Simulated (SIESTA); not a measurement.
**SnSb under changes of volume**

One of the cells (29.369 Å³/atom); the others are scaled copies at fixed shape and fractional positions:

```
Sb Sn
1.0
     0.00000    3.08530    3.08530
     3.08530    0.00000    3.08530
     3.08530    3.08530    0.00000
Sb Sn
1 1
Direct
  0.50000 0.50000 0.50000
  0.00000 0.00000 0.00000
```

Measurements of this composition are mostly on another form, of space group No. 166.

| Quantity | Value |
| --- | --- |
| Program | SIESTA 5.4.2 |
| Functional | PBE |
| Potentials or basis | PseudoDojo 0.4 standard (PBE files) |
| Basis | DZP (energy shift 0.002 Ry) |
| Grid cutoff | 500 Ry |
| Energy shift | 0.002 Ry |
| k mesh | 8 × 8 × 8 |
| Occupations | fermi-dirac, width 0.05 eV |
| Spin | no spin polarisation |

```tsv
volume (Å³/atom)	energy over the lowest point (meV/atom)	pressure (GPa)
27.066	69.91	7.5
27.642	45.83	5.9
28.217	27.48	4.4
29.369	?	?
29.945	1.25	0.9
30.521	0.00	-0.1
```

**Question.** What does the run at 29.369 Å³/atom give?

**Answer.** Energy over the lowest point 5.43 meV/atom; pressure 1.9 GPa.

Worked out: A Birch-Murnaghan fit of order 3 (a polynomial in V^(-2/3)) to the other rows has its minimum at 30.45 Å³/atom with B0 = V·E''(V) = 45 GPa and B' = 6.3. It gives 5.87 meV/atom at 29.369 Å³/atom, against the run's 5.43, and -dE/dV = 1.8 GPa, against 1.9.

Energies are extrapolated to zero smearing.

Caveats: semicore shells carry a single zeta, which can move pressures by several GPa and volumes by a few percent; the basis of atomic orbitals isn't converged, which shifts pressures, moduli and gaps.

Run times: 6 timed runs behind this (PBE single point; inputs of 2 atoms) took 37 to 40 s of wall time each (median 39 s), on one thread of Arm Neoverse V1. Launch command of the longest: `siesta < SnSb.fdf > SnSb.out 2>&1`. The hosts were shared with other jobs, which can slow a run.
